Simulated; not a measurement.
## Li3Sb under changes of volume

One of the cells (17.522 Å³/atom); the others are scaled copies at fixed shape and fractional positions:

```
Sb Li
1.0
     0.00000    3.27246    3.27246
     3.27246    0.00000    3.27246
     3.27246    3.27246    0.00000
Sb Li
1 3
Direct
  0.00000 0.00000 0.00000
  0.25000 0.25000 0.25000
  0.75000 0.75000 0.75000
  0.50000 0.50000 0.50000
```

The cell comes from a database or a generator and needn't be the stable form of this composition.

```yaml
Program: an electronic-structure code
Functional: LDA
Potentials_or_basis: all-electron LAPW, scalar-relativistic
Cutoff: 138 eV (chosen from the basis error)
Basis_error_allowed: 0.002 eV/atom
k_mesh: 7 × 7 × 7
Occupations: fermi-dirac, width 0.05 eV
Spin: no spin polarisation
```

```csv
volume (Å³/atom),energy over the lowest point (meV/atom),pressure (GPa),gap on the mesh (eV)
16.471,0.00,-0.5,0.86
16.822,1.88,-1.2,0.85
17.172,?,?,?
17.522,9.90,-2.4,0.83
17.873,15.77,-2.9,0.82
18.223,22.70,-3.4,0.81
18.574,30.61,-3.8,0.80
```

Problem. What does the run at 17.172 Å³/atom give?

Solution. Energy over the lowest point 5.22 meV/atom; pressure -1.8 GPa; gap on the mesh 0.84 eV.

Worked out: A Birch-Murnaghan fit of order 3 (a polynomial in V^(-2/3)) to the other rows has its minimum at 16.25 Å³/atom, just outside them, with B0 = V·E''(V) = 37 GPa and B' = 4.0. It gives 5.23 meV/atom at 17.172 Å³/atom, against the run's 5.22, and -dE/dV = -1.8 GPa, against -1.8. A straight line through the other rows of the gap, of slope -0.499 eV per unit of ln V, gives 0.84 eV, against the run's 0.84.

Energies are extrapolated to zero smearing.

Caveats: spin-orbit coupling is left out, which moves the levels of the heavy elements; an odd mesh through Γ misses points on the zone boundary, where band edges often lie.

Timing: 7 timed runs behind this (LDA single point; inputs of 4 atoms) took 1.6 to 2.1 s of wall time each (median 1.9 s), on 2 threads of Arm Neoverse V2. Launch command: `dft run input.yaml --threads 2 --pin off --max-ram 8192MiB --backend cpu --events-out ev --progress --plain --runs-dir out`. The hosts were shared, so the times are rough. The program was a development build.
